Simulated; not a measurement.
ZrC:

```xyz
4
Lattice="3.3915 0.0000 0.0000 -1.6957 2.9371 0.0000 0.0000 0.0000 5.2901" Properties=species:S:1:pos:R:3 pbc="T T T"
Zr    1.6957    0.9790    3.9675
Zr    0.0000    1.9581    1.3225
C     0.0000    0.0000    2.6450
C     0.0000    0.0000    0.0000
```

The cell comes from a database or a generator and needn't be the stable form of this composition.

Base run:

* Program: an electronic-structure code
* Functional: PBEsol
* Potentials or basis: all-electron PAW datasets made for the crystal
* Cutoff: 280 eV
* Density cutoff: 1120 eV
* k mesh: 9 × 9 × 5
* Occupations: fermi-dirac, width 0.05 eV
* Spin: no spin polarisation

Its results: pressure -7.8 GPa.

The run is repeated on the same cell with these changes: functional from PBEsol to r2SCAN; potentials or basis from all-electron PAW datasets made for the crystal to all-electron LAPW, scalar-relativistic; cutoff from 280 eV to 235 eV; density cutoff from 1120 eV to 939 eV. What comes out?

Pressure -2.2 GPa.

Not every run made on this cell is shown here.

Run times: of two timed runs behind this (inputs of 4 atoms), the shorter needed 4.8 s of wall time and the longer 15 s, on 2 threads of Arm Neoverse V1 or Arm Neoverse V2. Among them: r2SCAN band structure, 15 s. The hosts were shared with other jobs. The program was a development build.
